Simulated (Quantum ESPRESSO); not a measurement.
**BaC2 under changes of volume**

One of the cells (23.530 Å³/atom); the others are scaled copies at fixed shape and fractional positions:

```
Ba C
1.0
    -2.20352    2.20352    3.63449
     2.20352   -2.20352    3.63449
     2.20352    2.20352   -3.63449
Ba C
1 2
Cartesian
  0.0000 0.0000 0.0000
  0.0000 0.0000 3.0020
  0.0000 0.0000 4.2670
```

The cell comes from a database or a generator and needn't be the stable form of this composition.

| Quantity | Value |
| --- | --- |
| Program | Quantum ESPRESSO 7.5 |
| Functional | PBEsol |
| Potentials or basis | GBRV 1.5 PBEsol |
| Cutoff | 612 eV |
| Density cutoff | 4898 eV |
| k mesh | 9 × 9 × 9 |
| Occupations | fermi-dirac, width 0.05 eV |
| Spin | no spin polarisation |

```csv
volume (Å³/atom),energy over the lowest point (meV/atom),pressure (GPa),gap on the mesh (eV)
22.118,?,?,?
22.589,0.49,0.8,1.47
23.059,0.00,-0.6,1.52
23.530,3.56,-1.9,1.57
24.000,10.76,-3.1,1.61
24.471,21.26,-4.2,1.65
24.942,34.72,-5.1,1.69
```

**Question.** What does the run at 22.118 Å³/atom give?

**Answer.** Energy over the lowest point 5.48 meV/atom; pressure 2.4 GPa; gap on the mesh 1.41 eV.

Worked out: A Birch-Murnaghan fit of order 3 (a polynomial in V^(-2/3)) to the other rows has its minimum at 22.88 Å³/atom with B0 = V·E''(V) = 70 GPa and B' = 4.1 at fixed shape and positions, which overstates the stiffness. It gives 5.49 meV/atom at 22.118 Å³/atom, against the run's 5.48, and -dE/dV = 2.5 GPa, against 2.4. A straight line through the other rows of the gap, of slope 2.21 eV per unit of ln V, extrapolates to 1.43 eV, against the run's 1.41.

Energies are extrapolated to zero smearing.

Caveats: spin-orbit coupling is left out, which moves the levels of the heavy elements; an odd mesh through Γ misses points on the zone boundary, where band edges often lie.

Cost: 7 timed runs behind this (PBEsol single point; inputs of 3 atoms) took 19 to 28 s of wall time each (median 20 s), on 2 MPI ranks of Intel Xeon 6975P-C (Granite Rapids). Launch command: `OMP_NUM_THREADS=1 mpirun -n 2 pw.x -nk 2 -in pw.in > pw.out`. The hosts were shared, so the times are rough.
